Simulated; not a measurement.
HfSeS (P3m1) from a database structure at its r2SCAN+rVV10 geometry, run at 4 levels of theory. (Simulation; spin polarisation is off.)

The LDA input:
```yaml
crystal:
  lattice:
    - [3.6901667953, 0.0, 0.0]
    - [-1.8450833976, 3.1957781889, 0.0]
    - [0.0, 0.0, 6.048634242]
  atoms:
    - { symbol: Hf, position: [0.6666666667, 0.3333333333, 0.9878740778] }
    - { symbol: Se, position: [0.0, 0.0, 0.253516509] }
    - { symbol: S, position: [0.3333333333, 0.6666666667, 0.7586094133] }
kpoints:
  mp_grid: { grid: [12, 12, 4] }
  band_path:
    path:
      - [0.0, 0.0, 0.0]
      - [0.5, 0.0, 0.0]
      - [0.3333333333, 0.3333333333, 0.0]
      - [0.0, 0.0, 0.5]
      - [0.5, 0.0, 0.5]
      - [0.3333333333, 0.3333333333, 0.5]
      - [0.0, 0.5, 0.5]
    npoints: 1
hamiltonian:
  xc: lda
scf:
  occupations: { method: fixed }
  n_extra_bands: 4
output:
  forces: true
  stress: true
  eigenvalues: true
```

Main results, then, where recorded, the levels near the gap in eV from the Fermi energy (columns number the bands from 0), one row a point of the path (Γ, M, K, A, L, H, L):
```
Crystal: 3 atoms, lattice volume = 71.331 Å³
Symmetry: 6 space group operations
Space group: P3m1 (ITA 156)
```
```
Basis set: ecut = 420 eV, 1389 PW (Γ)
k-points: 69 of 576 (time reversal used)
SCF converged after 8 iterations
Free energy (F): -21733.963027 eV
Fermi energy:    9.686074 eV
--- Forces (eV/Å), atoms counted from 1 ---
  atom   1  Hf      0.00000      0.00000    -0.08357
  atom   2  Se      0.00000      0.00000    -0.21196
  atom   3  S       0.00000      0.00000      0.29550
--- Stress (GPa, compression-positive) ---
       -4.277340       0.000000       0.000000
        0.000000      -4.277340       0.000000
        0.000000       0.000000      -2.757022
  P = ⅓ Tr σ = -3.7706 GPa (-37.706 kbar)
```
```tsv
band_20	band_21	band_22	band_23	band_24	band_25	band_26
-2.971	-0.146	0.000	0.000	1.466	1.466	1.978
-2.838	-2.738	-2.189	-1.338	0.718	3.355	3.398
-3.558	-2.575	-2.236	-1.940	2.065	2.912	3.340
-2.933	-2.146	-0.145	-0.145	1.428	1.428	2.234
-2.873	-2.624	-1.115	-1.091	0.569	3.350	3.413
-3.873	-2.517	-2.036	-2.007	2.203	2.634	2.779
-2.873	-2.624	-1.115	-1.091	0.569	3.350	3.413
```

LDA gives an indirect gap of 0.57 eV, from Γ to L; the least direct gap is 1.47 eV at Γ.

**Question.** In the first input these blocks are replaced (the band path and keys that only write files left aside):
```yaml
hamiltonian:
  xc: r2scan
```
What comes out?

**Answer.**
```
Basis set: ecut = 500 eV, 1799 PW (Γ)
k-points: 69 of 576 (time reversal used)
SCF converged after 8 iterations
Free energy (F): -22122.024997 eV
Fermi energy:    9.686756 eV
--- Forces (eV/Å), atoms counted from 1 ---
  atom   1  Hf      0.00000      0.00000    -0.00282
  atom   2  Se      0.00000      0.00000    -0.03143
  atom   3  S       0.00000      0.00000      0.03432
--- Stress (GPa, compression-positive) ---
        0.993825       0.000000       0.000000
        0.000000       0.993825       0.000000
        0.000000       0.000000       0.981698
  P = ⅓ Tr σ = 0.9898 GPa (9.898 kbar)
```
```tsv
band_20	band_21	band_22	band_23	band_24	band_25	band_26
-3.066	-0.132	0.000	0.000	1.931	1.931	2.518
-2.833	-2.829	-2.200	-1.375	1.177	3.902	3.997
-3.561	-2.616	-2.247	-1.990	2.599	3.398	3.859
-3.028	-2.085	-0.143	-0.143	1.894	1.894	2.835
-2.965	-2.637	-1.145	-1.137	1.030	3.889	4.017
-3.887	-2.539	-2.086	-2.037	2.740	3.158	3.327
-2.965	-2.637	-1.145	-1.137	1.030	3.889	4.017
```
r2SCAN gives an indirect gap of 1.03 eV, from Γ to L; the least direct gap is 1.93 eV at Γ. With the atoms held, the mean pressure is +0.99 GPa (compression positive).

**Question.** Another run on the same cell gave
```
Basis set: ecut = 420 eV, 1389 PW (Γ)
k-points: 24 of 144 (time reversal used)
hybrid outer 1: dexx = +1.869e-2 eV, tail = 1.21e-3 eV
hybrid outer 2: dexx = +2.340e-6 eV, tail = 9.98e-8 eV, Δε = 5.99e-3 eV, ΔF = 1.70e-2 eV/Å
hybrid outer 3: dexx = +2.114e-9 eV, tail = 1.49e-9 eV, Δε = 1.33e-4 eV, ΔF = 1.57e-4 eV/Å
hybrid SCF converged: 3 outer / 16 inner (+5 warm-up)
Free energy (F): -22099.490848 eV
Fermi energy:    9.482116 eV
--- Forces (eV/Å), atoms counted from 1 ---
  atom   1  Hf      0.00000      0.00000      0.01893
  atom   2  Se      0.00000      0.00000    -0.04959
  atom   3  S       0.00000      0.00000      0.03072
--- Stress (GPa, compression-positive) ---
        1.212094       0.000000       0.000000
        0.000000       1.212094       0.000000
        0.000000       0.000000       1.469851
  P = ⅓ Tr σ = 1.2980 GPa (12.980 kbar)
```
```tsv
band_20	band_21	band_22	band_23	band_24	band_25	band_26
-3.300	-0.170	0.000	0.000	2.452	2.452	3.046
-3.067	-3.064	-2.385	-1.488	1.568	4.594	4.620
-3.864	-2.862	-2.436	-2.206	3.125	3.985	4.501
-3.259	-2.254	-0.149	-0.149	2.411	2.411	3.333
-3.203	-2.856	-1.270	-1.242	1.430	4.576	4.655
-4.233	-2.779	-2.265	-2.188	3.304	3.729	3.904
-3.203	-2.856	-1.270	-1.242	1.430	4.576	4.655
```
Which level of theory and mesh gave it?

**Answer.** It is HSE06, judged by the exchange loop and the size of the gap (a near hybrid could fit too), on 6×6×4; the blocks that differ from the first input, but for the band path:
```yaml
kpoints:
  mp_grid: { grid: [6, 6, 4] }
hamiltonian:
  xc: hse06
```
With HSE06 the valence top lies at Γ and the conduction bottom at L, 1.43 eV higher; the smallest vertical gap, at Γ, is 2.45 eV. With the atoms held, the mean pressure is +1.3 GPa (compression positive). (The program warns that its thresholds are loose for a hybrid's stress.)

**Question.** In the first input these blocks are replaced (the band path and keys that only write files left aside):
```yaml
kpoints:
  mp_grid: { grid: [6, 6, 4] }
hamiltonian:
  xc: pbe0
```
What comes out?

**Answer.**
```
Basis set: ecut = 420 eV, 1389 PW (Γ)
k-points: 24 of 144 (time reversal used)
hybrid outer 1: dexx = +2.748e-2 eV, tail = 1.36e-3 eV
hybrid outer 2: dexx = +4.781e-6 eV, tail = 2.03e-7 eV, Δε = 6.71e-3 eV, ΔF = 2.51e-2 eV/Å
hybrid outer 3: dexx = +5.107e-9 eV, tail = 2.03e-9 eV, Δε = 1.34e-4 eV, ΔF = 1.21e-4 eV/Å
hybrid SCF converged: 3 outer / 18 inner (+5 warm-up)
Free energy (F): -22097.307059 eV
Fermi energy:    9.158013 eV
--- Forces (eV/Å), atoms counted from 1 ---
  atom   1  Hf      0.00000      0.00000      0.02302
  atom   2  Se      0.00000      0.00000    -0.04584
  atom   3  S       0.00000      0.00000      0.02284
--- Stress (GPa, compression-positive) ---
        1.204213       0.000000       0.000000
        0.000000       1.204213       0.000000
        0.000000       0.000000       1.433428
  P = ⅓ Tr σ = 1.2806 GPa (12.806 kbar)
```
```tsv
band_20	band_21	band_22	band_23	band_24	band_25	band_26
-3.377	-0.186	0.000	0.000	3.118	3.118	3.723
-3.147	-3.138	-2.448	-1.521	2.233	5.292	5.314
-3.951	-2.933	-2.499	-2.265	3.805	4.685	5.209
-3.336	-2.329	-0.152	-0.152	3.077	3.077	4.014
-3.278	-2.930	-1.301	-1.271	2.087	5.272	5.350
-4.324	-2.852	-2.323	-2.244	3.991	4.425	4.598
-3.278	-2.930	-1.301	-1.271	2.087	5.272	5.350
```
PBE0 gives an indirect gap of 2.09 eV, from Γ to L; the least direct gap is 3.12 eV at Γ. With the atoms held, the mean pressure is +1.3 GPa (compression positive). (The program warns that its thresholds are loose for a hybrid's stress.)

The hybrids run on coarser meshes, which limits their stresses and small splittings of levels.

Totals of different functionals can't be compared.

Spin-orbit coupling is left out, which matters wherever the heavy atoms make up the band edges.

The meshes of the hybrids are coarse, so their gaps aren't converged to the digits shown.

Cost: 7 timed runs behind this (inputs of 3 atoms) took 15 s to 5.2 min of wall time each (median 1.8 min), on 2 threads of Arm Neoverse N1. For example: LDA single point, 15 s; PBE band structure, 22 s; r2SCAN single point, 36 s; r2SCAN+rVV10 relaxation, 3.7 min; HSE06 single point, 5.1 min; PBE0 single point, 5.2 min. Launch command: `dft run input.yaml --threads 2 --pin off --max-ram 2211MiB --backend cpu --events-out ev --progress --plain --runs-dir out`. This isn't a like-for-like benchmark. The hosts were shared, and the program was a development build.
